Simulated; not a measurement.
Calculated K-41 NMR of the central transition for KTi2P3O12

Cell: a computed structure from the Materials Project (it need not be an observed phase), atoms as given.

Space group R-3c:H (No. 167); a = 8.4944, c = 23.3576 Å, γ = 120.00°.

| site | Wyckoff | site symmetry | x | y | z |
| --- | --- | --- | --- | --- | --- |
| K | 6b | -3. | 0.0000 | 0.0000 | 0.0000 |
| Ti | 12c | 3. | 0.0000 | 0.0000 | 0.8505 |
| P | 18e | .2 | 0.3333 | 0.9485 | 0.4167 |
| O13 | 36f | 1 | 0.1548 | 0.9466 | 0.6975 |
| O25 | 36f | 1 | 0.6363 | 0.5013 | 0.4317 |

One atom of each set is listed; the run and its k-mesh use a cell of 36 atoms with edges of 9.20, 9.20, 9.20 Å.

The numbers come from a DFT calculation (r2SCAN, plane waves and PAW, scalar-relativistic, 500 eV cutoff, Γ-centred 3×3×3 k-points, Fermi–Dirac smearing 0.02 eV).

K-41 has I = 3/2 and Q = 73.40 mb (Pyykkö 2018); at 14.1 T its Larmor frequency is ν₀ = 15.4 MHz. Only the quadrupole interaction is simulated: positions count from each site's isotropic chemical shift, and shift anisotropy, dipolar and J coupling are left out.

Simulated pattern of one K site (static powder, Gaussian broadening 20 kHz):

```tsv
offset (kHz)	height
-204.9	6
-194.3	46
-183.8	100
-173.2	95
-162.6	70
-152.0	56
-141.4	49
-130.8	45
-120.3	42
-109.7	40
-99.1	38
-88.5	36
-77.9	35
-67.3	35
-56.8	34
-46.2	34
-35.6	33
-25.0	33
-14.4	33
-3.8	31
6.8	28
17.3	27
27.9	28
38.5	30
49.1	32
59.7	35
70.3	40
80.8	49
91.4	67
102.0	71
112.6	32
123.2	5
```

Question: Which |C_Q| and η does the pattern imply?

Answer: The pattern spans 292 kHz before broadening and its centre of gravity is at -56.1 kHz, which fixes P_Q; the places of the horns and steps fix η. That gives P_Q = 5.88 MHz, |C_Q| = 5.88 MHz and η = 0.00. The sign of C_Q can't be read from the pattern.

An axis of threefold or higher order runs through K, so V_zz lies along it and η is zero.

With ν_Q/ν₀ up to 0.19, terms beyond second order are no longer negligible.

At this cell the principal stresses reach 5 GPa in size with r2SCAN, which can matter for small gradients. The largest force is 0.3 eV/Å, so the atoms aren't at the calculated equilibrium and relaxing them would move these values.

The run behind this (36 atoms in its input) took 2.7 min of wall time on one thread of Arm Neoverse V1. The command was `dft run input.yaml --threads 1 --pin off --max-ram 2560MiB --backend cpu --events-out ev --progress --plain --runs-dir out`. The host was shared, so the time is rough. The program was a development build.
